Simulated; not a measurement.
# CuO (P1): equation of state

How stiff is CuO in PBE, and what volume does it want? The cell is scaled to several volumes.

All numbers are computed with an electronic-structure code; they aren't measurements. Logs are shortened: lines on timing, memory, paths and dates and some standing lists are left out, and cuts for length are marked.

**1. The structure**

The typed cell holds 2 atoms: a = 2.993 Å, b = 2.993 Å, c = 2.993 Å, α = 60.00°, β = 60.00°, γ = 60.00°.

The cell comes from a database or a generator and needn't be the stable form of this composition.

**2. Equation of state, PBE**

Potentials or basis: all-electron LAPW, scalar-relativistic.

No new run: the results of the series are fitted here.

Results:

| Item | Value |
| --- | --- |
| Equilibrium volume | 10.44 Å³/atom (rough: see the caveat) |
| Bulk modulus at fixed shape and positions | 153 GPa (rough) |

Energy against volume, from the lowest point:
| volume (Å³/atom) | energy (meV/atom) |
| --- | --- |
| 8.913 | 136.08 |
| 9.103 | 98.41 |
| 9.292 | 67.58 |
| 9.482 | 42.91 |
| 9.671 | 23.77 |
| 9.861 | 9.64 |
| 10.051 | 0.00 |

Caveat: the minimum lies near or beyond the end of the volumes run; the cell was scaled at fixed shape and fractional positions, which overstates the stiffness of a crystal with free parameters, most of all of layers and chains; the run has no spin polarisation.

Timing: the PBE equation of state behind this (2 atoms in its input) took 19 min (wall time) on one thread of AMD EPYC 7R43 (Zen 3). The host was shared with other jobs. The program was a development build.
